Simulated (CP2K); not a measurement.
The system is LaMg.

```
CELL_PARAMETERS angstrom
3.96500 0.00000 0.00000
0.00000 3.96500 0.00000
0.00000 0.00000 3.96500
ATOMIC_POSITIONS crystal
La 0.50000 0.50000 0.50000
Mg 0.00000 0.00000 0.00000
```

Base run:

- Program: CP2K 2026.2
- Functional: PBEsol
- Potentials or basis: GTH_POTENTIALS La GTH-PBE-q11; POTENTIAL_UZH Mg GTH-PBE-q10; TZVP-MOLOPT-SR-GTH, TZVP-MOLOPT-PBE-GTH basis
- Density cutoff: 19048 eV
- k mesh: 7 × 7 × 7
- Occupations: fermi-dirac, width 0.05 eV
- Spin: no spin polarisation

Its results: band gap on the k mesh none (metal or under the smearing width); pressure -0.3 GPa.

Q: After a change of settings the same cell gave: band gap on the k mesh none (metal or under the smearing width); pressure 1.2 GPa. Which change was it?
A. functional from PBEsol to WC
B. functional from PBEsol to LDA
C. functional from PBEsol to HLE16
D. functional from PBEsol to PBE

A: D.

PBE binds less tightly than PBEsol, so the same cell stands under more pressure.

Caveats: the basis of atomic orbitals isn't converged, which shifts pressures, moduli and gaps; the potentials were made for another functional, which shifts forces and pressure (some runs).

Timing: 7 timed runs behind this (inputs of 2 atoms) took 34 s to 1.9 min of wall time each (median 37 s), on one thread of AMD EPYC 9R45 (Zen 5). Launch command: `OMP_NUM_THREADS=1 cp2k.psmp -i lamg_charges.inp -o lamg_charges.out`. The hosts were shared with other jobs.
